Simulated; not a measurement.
The geometry is COD entry 4124622, unchecked; take it as a test cell. The listed cell was then made from it by scaling, straining or moving an atom.

An input for LaC2: DFT, PBEsol, all-electron LAPW, scalar-relativistic.

Command: `dft run input.yaml --threads 1 --pin off --max-ram 4096MiB --backend cpu --events-out ev --progress --plain --runs-dir out` The run took 6.9 min on 1 thread of Arm Neoverse V2, with other jobs on the host, peak memory 3.1 GiB.

```yaml
crystal:
  lattice:
    - [-1.967, 1.967, 3.22028]
    - [1.967, -1.967, 3.22028]
    - [1.967, 1.967, -3.22028]
  atoms:
    - { symbol: La, position: [0.0, 0.0, 0.0] }
    - { symbol: C, position: [0.403, 0.403, 0.0] }
    - { symbol: C, position: [0.597, 0.597, 0.0] }
kpoints:
  mp_grid: { grid: [15, 15, 15] }
  band_path:
    path:
      - [0.0, 0.0, 0.0]
      - [0.0, 0.0, 0.5]
      - [0.25, 0.25, 0.25]
      - [0.0, 0.5, 0.0]
      - [0.0, 0.0, 0.0]
      - [0.5, 0.5, -0.5]
      - [0.3432741841, 0.6567258159, -0.3432741841]
      - [-0.3432741841, 0.3432741841, 0.3432741841]
      - [0.0, 0.0, 0.0]
    npoints: 5
scf:
  occupations: { method: fermi_dirac, width: 0.05 }
hamiltonian:
  xc: pbesol
  pseudopotentials: { kind: all_electron, lapw: { basis_error: 0.0005 } }
output:
  forces: true
  stress: true
  eigenvalues: true
```

The results part of the log:

```
SCF 1 converged in 9 iterations: F = -233084.954721 eV  dr2 = 1.88e-8
NSCF: frozen V_eff on 41 k-points
SCF converged after 9 iterations
Free energy (F): -233084.954721 eV
Harris-Foulkes:  -233084.954721 eV  (|F-HF|=7.51e-9)
Internal energy: -233084.946221 eV  (E = F + TS)
E sigma→0 (E₀):  -233084.950471 eV
Entropy (-TS):   -0.008500 eV (-2.833 meV/atom)
Fermi energy:    12.908130 eV
--- Per-component energies (eV) ---
  E_band       = -17952.276431
  E_kinetic    = 248775.027213
  E_xc         = -5745.154980
  E_electrostatic = -476114.818454  (all electrons and nuclei)
  E_smearing   = -0.008500  (= −TS)
  E_closure    = 0.000000  (closes the sum)
  E_atoms      = -233060.027384  (free atoms, spherical and without spin; not in F)
  Σ components = -233084.954721   (vs F -233084.954721, Δ=0.00e0)
  Basis errors (estimates in eV, not in F): energy 3.2e-4 per atom: plane waves 2.9e-4 (1.9e-4 summed), levels above the bands 5.1e-25, relativity 9.0e-8, radial functions 2.4e-5, core shells 5.1e-8; eigenvalues (radial functions only) 1.6e-6; not estimated: angular momenta, meshes, grids; target (lapw.basis_error) 5.0e-4; muffin-tin radii C 0.625 Å, La 0.912 Å
--- Forces (eV/Å), atoms counted from 1 ---
  atom   1  La     0.00000000     0.00000000     0.00000000
  atom   2  C      0.00000000    -0.00000000    -2.92539336
  atom   3  C     -0.00000000    -0.00000000     2.92539336
  max |Σ_I F_I| component: 1.21e-17 eV/Å
--- Stress (GPa, compression-positive) ---
       -2.085536       0.000000      -0.000000
        0.000000      -2.085536      -0.000000
       -0.000000      -0.000000      14.870544
  P = ⅓ Tr σ = 3.5665 GPa (35.665 kbar)
--- Band table (eV; the first three rows and the last of 288) ---
  k-point 0: bands = ["-1093.3331", "-1093.3331", "-1093.2748", "-800.4102", "-800.4039", "-800.3753", "-800.3753", "-800.3548", "-250.7899", "-250.7493", "-245.7707", "-179.4868", "-179.4868", "-179.4036", "-83.6548", "-83.6463", "-83.5930", "-83.5930", "-83.5651", "-19.4799", "-2.9955", "-2.9955", "-2.8731", "-2.0845", "8.0116", "8.1403", "9.4925", "9.4925", "12.7932", "12.7932", "13.4888", "14.8353", "15.4411", "15.5027", "15.5587"]
  k-point 1: bands = ["-1093.3331", "-1093.3331", "-1093.2748", "-800.4102", "-800.4039", "-800.3753", "-800.3753", "-800.3548", "-250.7899", "-250.7493", "-245.7707", "-179.4868", "-179.4868", "-179.4036", "-83.6548", "-83.6463", "-83.5930", "-83.5930", "-83.5651", "-19.4742", "-3.2080", "-3.0166", "-2.8841", "-1.8469", "8.0191", "8.1021", "9.2566", "9.4723", "12.6257", "12.9834", "13.6560", "14.9259", "15.4674", "15.5178", "15.5780"]
  k-point 2: bands = ["-1093.3331", "-1093.3331", "-1093.2748", "-800.4102", "-800.4039", "-800.3753", "-800.3753", "-800.3548", "-250.7899", "-250.7493", "-245.7707", "-179.4868", "-179.4868", "-179.4036", "-83.6548", "-83.6463", "-83.5930", "-83.5930", "-83.5651", "-19.4584", "-3.5457", "-3.0758", "-2.9154", "-1.4646", "7.9945", "8.0187", "8.8518", "9.4343", "12.2334", "13.4942", "14.0918", "15.1065", "15.3809", "15.5502", "15.5672"]
  k-point 287: bands = ["-1093.3331", "-1093.3331", "-1093.2748", "-800.4102", "-800.4039", "-800.3753", "-800.3753", "-800.3548", "-250.7899", "-250.7493", "-245.7707", "-179.4868", "-179.4868", "-179.4036", "-83.6548", "-83.6463", "-83.5930", "-83.5930", "-83.5651", "-19.4051", "-3.6654", "-3.2879", "-3.1771", "-1.9074", "7.7291", "9.2399", "9.2829", "10.0447", "12.2105", "15.2286", "15.2586", "15.3230", "15.3280", "15.3669", "15.6725"]
```
